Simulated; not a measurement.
# Te₂W: course of a relaxation

Computed with DFT PBE+D3(BJ), scalar-relativistic, plane waves, PAW. Settings: 420 eV cutoff, 9×9×2 k-mesh, Gaussian smearing of 0.02 eV, no spin polarisation.

What was changed: biaxial strain in the a-b plane, c and atoms relaxed: +1.0 %.

Spin–orbit coupling is left out, which can shift energies with elements as heavy as these.

Command:

```bash
dft run input.yaml --threads 1 --pin off --max-ram 2560MiB --backend cpu --events-out ev --progress --plain --runs-dir out
```

Input:

```yaml
crystal:
  lattice:
    - [3.5349757501, 0.0, 0.0]
    - [-1.767487875, 3.0613788013, 0.0]
    - [0.0, 0.0, 13.6624679158]
  atoms:
    - { symbol: Te, position: [0.3333333333, 0.6666666667, 0.3828196118] }
    - { symbol: Te, position: [0.6666666667, 0.3333333333, 0.6171803882] }
    - { symbol: Te, position: [0.6666666667, 0.3333333333, 0.8828196118] }
    - { symbol: Te, position: [0.3333333333, 0.6666666667, 0.1171803882] }
    - { symbol: W, position: [0.3333333333, 0.6666666667, 0.75] }
    - { symbol: W, position: [0.6666666667, 0.3333333333, 0.25] }
basis:
  ecutwfc: 420
kpoints:
  mp_grid: { grid: [9, 9, 2] }
hamiltonian:
  xc: pbe
  dispersion: d3bj
scf:
  occupations: { method: gaussian, width: 0.02 }
output:
  forces: true
  stress: true
  eigenvalues: true
relax:
  adjacent_minimum: "off"
  f_tol: 0.008
  max_steps: 40
  cell: { stress_tol: 0.015, fix: [a, b, gamma] }
```

F is the free energy. Steps run on the plane waves of an earlier cell, but the last one, and at times one on the way, on a freshly chosen basis, so a repeated geometry can differ a little in energy. The held parts of the cell keep their stress, so P needn't end at zero.

Steps:

```tsv
step	F − F(1) (eV)	largest force component (eV/Å)	V (Å³/atom)	P (GPa)
1	0.0000	0.055	24.642	-1.21
2	0.0048	0.194	24.753	-0.33
3	-0.0004	0.001	24.676	-1.04
4	-0.0004	0.001	24.676	-1.04
```

Relaxed structure:

```
CELL_PARAMETERS angstrom
3.53498 0.00000 0.00000
-1.76749 3.06138 0.00000
0.00000 0.00000 13.68121
ATOMIC_POSITIONS crystal
Te 0.33333 0.66667 0.38241
Te 0.66667 0.33333 0.61759
Te 0.66667 0.33333 0.88241
Te 0.33333 0.66667 0.11759
W 0.33333 0.66667 0.75000
W 0.66667 0.33333 0.25000
```

It takes space group P6_3/mmc (No. 194, hexagonal). The conventional cell has a = 3.535 Å, b = 3.535 Å, c = 13.681 Å, α = 90.00°, β = 90.00°, γ = 120.00°. Te (site symmetry 3m) has 3 W at 2.73 Å as nearest neighbours. Around W (site symmetry -6m2) lie 6 Te at 2.73 Å.

The run converged. Time: 27 s on 1 thread of Intel(R) Xeon(R) 6975P-C (Granite Rapids) (shared host), peak memory 0.55 GiB.